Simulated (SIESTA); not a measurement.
# NbC (Niobocarbide) under changes of volume

One of the cells (11.381 Å³/atom); the others are scaled copies at fixed shape and fractional positions:

```
CELL_PARAMETERS angstrom
0.00000 2.24935 2.24935
2.24935 0.00000 2.24935
2.24935 2.24935 0.00000
ATOMIC_POSITIONS crystal
Nb 0.00000 0.00000 0.00000
C 0.50000 0.50000 0.50000
```

```yaml
Program: SIESTA 5.4.2
Functional: PBE
Potentials_or_basis: PseudoDojo 0.4 standard (PBE files)
Basis: DZP (energy shift 0.002 Ry; radii capped at 9.5 bohr)
Grid_cutoff: 800 Ry
Energy_shift: 0.002 Ry
k_mesh: 10 × 10 × 10
Occupations: fermi-dirac, width 0.05 eV
Spin: no spin polarisation
```

```tsv
volume (Å³/atom)	energy over the lowest point (meV/atom)	pressure (GPa)
10.488	73.85	29.0
10.711	?	?
10.934	16.71	12.8
11.381	0.00	-0.3
11.604	4.36	-5.8
11.827	16.06	-10.8
```

Task: What does the run at 10.711 Å³/atom give?

Result: Energy over the lowest point 39.66 meV/atom; pressure 20.3 GPa.

Worked out: A Birch-Murnaghan fit of order 3 (a polynomial in V^(-2/3)) to the other rows has its minimum at 11.37 Å³/atom with B0 = V·E''(V) = 300 GPa and B' = 4.4. It gives 39.67 meV/atom at 10.711 Å³/atom, against the run's 39.66, and -dE/dV = 20.4 GPa, against 20.3.

Energies are extrapolated to zero smearing.

Caveats: semicore shells carry a single zeta, which can move pressures by several GPa and volumes by a few percent; the basis of atomic orbitals isn't converged, which shifts pressures, moduli and gaps.

Run times: 6 timed runs behind this (PBE single point; inputs of 2 atoms) took 1.8 to 2.1 min of wall time each (median 1.9 min), on one thread of Arm Neoverse V1. Launch command of the longest: `siesta NbC.fdf > NbC.out 2>&1`. The hosts were shared, so the times are rough.
